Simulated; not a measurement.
Sn2Ir: single point with PBE

The system is Sn2Ir.

```
CELL_PARAMETERS angstrom
0.00000 3.16900 3.16900
3.16900 0.00000 3.16900
3.16900 3.16900 0.00000
ATOMIC_POSITIONS crystal
Ir 0.00000 0.00000 0.00000
Sn 0.75000 0.75000 0.75000
Sn 0.25000 0.25000 0.25000
```

```
Program             : unnamed code
Task                : single point
Functional          : PBE
Potentials or basis : built-in PAW
Cutoff              : 420 eV (not typed: the program's choice for these potentials)
k mesh              : 7 × 7 × 7
Occupations         : gaussian, width 0.019 eV
Spin                : no spin polarisation
```

```json
{
 "Pressure": "5.2 GPa",
 "Band gap on the k mesh": "none (metal or under the smearing width)"
}
```

Levels at points of the mesh, in eV from the Fermi level:
```
           k point  band 20  band 21  band 22  band 23  band 24  band 25  band 26  band 27
(0.00, 0.00, 0.00)    -2.12    -2.12     3.65     3.65     3.65     3.98     3.98     3.98
```

Run time: 0.63 s on 2 threads of Intel(R) Xeon(R) 6975P-C (Granite Rapids) (shared host), peak memory 0.38 GiB.

The run has no spin-orbit coupling, so splittings on Ir are missing.
